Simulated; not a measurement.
Crystal: HgS.

```
Hg S
1.0
     0.00000    2.79076    2.79076
     2.79076    0.00000    2.79076
     2.79076    2.79076    0.00000
Hg S
1 1
Cartesian
  0.0000 0.0000 0.0000
  2.7908 2.7908 2.7908
```

Measurements of this composition are mostly on another form, of space group No. 152.

- Program: an electronic-structure code
- Task: relaxation of cell and atoms
- Functional: HSE06
- Potentials or basis: built-in PAW
- Cutoff: 420 eV (not typed: the program's choice for these potentials)
- k mesh: 4 × 4 × 4
- Occupations: fermi-dirac, width 0.05 eV
- Spin: no spin polarisation

At the start: volume 21.74 Å³/atom.

Question: Where does the relaxation end?

Answer: It ends after 5 steps and the volume is 21.03 Å³/atom (-3.2 %); space group Fm-3m (No. 225, to 0.05 Å).

Step by step:
| step | energy change (eV) | largest force (eV/Å) | volume (Å³) |
| --- | --- | --- | --- |
| 1 | 0.0000 | 0.0000 | 43.47 |
| 2 | -0.0050 | 0.0000 | 40.99 |
| 3 | -0.0113 | 0.0000 | 42.13 |
| 4 | -0.0114 | 0.0000 | 42.06 |
| 5 | -0.0107 | 0.0000 | 42.06 |

Final structure:
```cif
data_structure
_symmetry_space_group_name_H-M 'P 1'
_symmetry_Int_Tables_number 1
_cell_length_a 3.9036
_cell_length_b 3.9036
_cell_length_c 3.9036
_cell_angle_alpha 60.000
_cell_angle_beta 60.000
_cell_angle_gamma 60.000
_cell_volume 42.06
loop_
_atom_site_label
_atom_site_type_symbol
_atom_site_fract_x
_atom_site_fract_y
_atom_site_fract_z
_atom_site_occupancy
Hg1 Hg 0.00000 0.00000 0.00000 1
S1 S 0.50000 0.50000 0.50000 1
```

Caveat: the k mesh is coarse (spacing up to 0.49 Å⁻¹), so the values aren't converged, least of all with exact exchange; the plane-wave basis is chosen anew once the cell has moved, so the energies of steps on either side of that aren't comparable; the PAW data sets come from PBE, with cores solved anew for the run's functional, which leaves a small shift of forces and pressure.

Cost: the HSE06 cell relaxation behind this (2 atoms in its input) needed 29 s (wall time) on 2 threads of Arm Neoverse V1, with a peak memory of 0.64 GiB. Command: `dft run input.yaml --threads 2 --pin off --max-ram 5632MiB --backend cpu --events-out ev --progress --plain --runs-dir out`. The host was shared, and the program was a development build.
